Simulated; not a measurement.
## CuO under changes of volume

One of the cells (11.053 Å³/atom); the others are scaled copies at fixed shape and fractional positions:

```
CELL_PARAMETERS angstrom
1.99097 -2.15355 0.00000
1.99097 2.15355 0.00000
0.00000 0.00000 5.15593
ATOMIC_POSITIONS crystal
Cu 0.50000 0.00000 0.00000
Cu 0.00000 0.50000 0.50000
O 0.50000 0.50000 0.25000
O 0.50000 0.50000 0.75000
```

Measurements of this composition are mostly on another form, of space group No. 15.

| Quantity | Value |
| --- | --- |
| Program | unnamed code |
| Functional | r2SCAN |
| Potentials or basis | built-in PAW |
| Cutoff | 500 eV (not typed: the program's choice for these potentials) |
| k mesh | 9 × 9 × 5 |
| Occupations | fermi-dirac, width 0.05 eV |
| Spin | no spin polarisation |

```tsv
volume (Å³/atom)	energy over the lowest point (meV/atom)	pressure (GPa)
10.390	?	?
10.611	0.14	2.0
10.832	0.00	-1.7
11.053	4.58	-4.9
11.274	13.34	-7.7
11.496	25.85	-10.3
11.717	41.68	-12.6
```

**Question.** What does the run at 10.390 Å³/atom give?

**Answer.** Energy over the lowest point 5.57 meV/atom; pressure 6.0 GPa.

Worked out: A Birch-Murnaghan fit of order 3 (a polynomial in V^(-2/3)) to the other rows has its minimum at 10.73 Å³/atom with B0 = V·E''(V) = 174 GPa and B' = 4.6 at fixed shape and positions, which overstates the stiffness. It gives 5.54 meV/atom at 10.390 Å³/atom, against the run's 5.57, and -dE/dV = 6.0 GPa, against 6.0.

Energies are extrapolated to zero smearing.

Caveats: the run has no spin polarisation; the PAW data sets come from PBE, with cores solved anew for the run's functional, which leaves a small shift of forces and pressure.

Run times: 7 timed runs behind this (r2SCAN single point; inputs of 4 atoms) took 6.9 to 9.3 s of wall time each (median 7.9 s), on 2 threads of Arm Neoverse V1. Launch command: `dft run input.yaml --threads 2 --pin off --max-ram 5632MiB --backend cpu --events-out ev --progress --plain --runs-dir out`. The hosts were shared with other jobs. The program was a development build.
